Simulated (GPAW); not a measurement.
Crystal: Al2O3.

```xyz
10
Lattice="2.3988 1.3849 4.4627 -2.3988 1.3849 4.4627 0.0000 -2.7699 4.4627" Properties=species:S:1:pos:R:3 pbc="T T T"
Al    0.0000    0.0000    9.2806
Al    0.0000    0.0000    4.1075
Al    0.0000    0.0000    6.6941
Al    0.0000    0.0000    0.0000
O    -0.6910   -1.2973    5.4640
O    -1.4690   -0.0502    7.9241
O     0.7780   -1.2471    7.9241
O    -0.7780    1.2471    5.4640
O     1.4690    0.0502    5.4640
O     0.6910    1.2973    7.9241
```

Measurements of this composition are mostly on another form, of space group No. 167.

Program: GPAW 26.7.0. Alike in all runs: task band structure; no spin polarisation; cell as given; k mesh 5 × 5 × 5; cutoff (eV) 800; smearing fermi-dirac 0.05 eV.

Q: Order these runs on this cell by their pressure, lowest first.
A. level r2SCAN; potentials or basis GPAW PAW data sets (gpaw-data 1.2.1), pw
B. level PBEsol; potentials or basis PAW data sets generated in the run's folder for this functional, pw
C. level LDA; potentials or basis the program's PAW data sets (release 1.2.1) made for this functional, pw
D. level PBE; potentials or basis GPAW PAW data sets (gpaw-data 1.2.1), pw

A: C (-1.4 GPa), A (3.0 GPa), B (5.3 GPa), D (10.4 GPa).

Caveats: the PAW data sets were made with another functional, which shifts forces and pressure a little (some runs).

Wall times with 10 atoms in the input: PBE band structure, 12 min; LDA band structure, 12 min; PBEsol band structure, 12 min; r2SCAN band structure, 37 min. They ran on one thread of Intel Xeon at 2.7 GHz. The times give a sense of scale, and aren't a controlled comparison. The hosts were shared, so the times are rough.
